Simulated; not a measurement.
Set up this calculation, as the native input.

* Task: single point
* Functional: PBE
* Potentials or basis: built-in PAW
* Cutoff: 420 eV (not typed: the program's choice for these potentials)
* k mesh: 8 × 8 × 8
* Occupations: fermi-dirac, width 0.05 eV
* Spin: collinear spin, ferromagnetic start
* Starting moments: [0.0, 0.0, 0.0, 0.25, 0.25] μB
* Fixed moment: 0.5 μB

The system is SrNi2As2.

```xyz
5
Lattice="-2.0366 2.0366 5.4956 2.0366 -2.0366 5.4956 2.0366 2.0366 -5.4956" Properties=species:S:1:pos:R:3 pbc="T T T"
Sr    0.0000    0.0000    0.0000
As    0.0000    0.0000    3.8989
As    0.0000    0.0000    7.0923
Ni    2.0366    0.0000    2.7478
Ni    0.0000    2.0366    2.7478
```

The cell is a database's computed one.

The input as run:

input.yaml

```yaml
crystal:
  lattice:
    - [-2.0366277325, 2.0366277325, 5.4956000884]
    - [2.0366277325, -2.0366277325, 5.4956000884]
    - [2.0366277325, 2.0366277325, -5.4956000884]
  atoms:
    - { symbol: Sr, position: [0.0, 0.0, 0.0] }
    - { symbol: As, position: [0.35472677, 0.35472677, 0.0] }
    - { symbol: As, position: [0.64527323, 0.64527323, 0.0] }
    - { symbol: Ni, position: [0.25, 0.75, 0.5], spin: 0.25 }
    - { symbol: Ni, position: [0.75, 0.25, 0.5], spin: 0.25 }
hamiltonian:
  xc: pbe
  pseudopotentials: { kind: paw }
magnetization:
  spin_polarized: true
  initial_magnetization: 0.5
  spin_locking: { lock_magnetization: hard }
kpoints:
  mp_grid: { grid: [8, 8, 8] }
scf:
  occupations: { method: fermi_dirac, width: 0.05 }
  lower_state_search: "off"
output:
  forces: true
  stress: true
  eigenvalues: true
  write_density: true
  write_potential: true
  elf: true
  volumetric_format: npy
```

Potentials or basis: built-in PAW.

Command:

```sh
$ dft run input.yaml --threads 2 --pin off --max-ram 5632MiB --backend cpu --events-out ev --progress --plain --runs-dir out
```

Results of the run:

The pressure is 2.5 GPa and the largest force is 0.387 eV/Å. The net moment is 0.50 μB per cell. The absolute moment is 0.50 μB per cell and the site moments are Sr +0.02; As +0.03; Ni +0.15 μB.

Caveat: the total moment is fixed, so each spin has its own Fermi level; the thresholds are loose for stress.

It took 53 s on 2 threads of Arm Neoverse N1, on a shared host, peak memory 0.69 GiB.
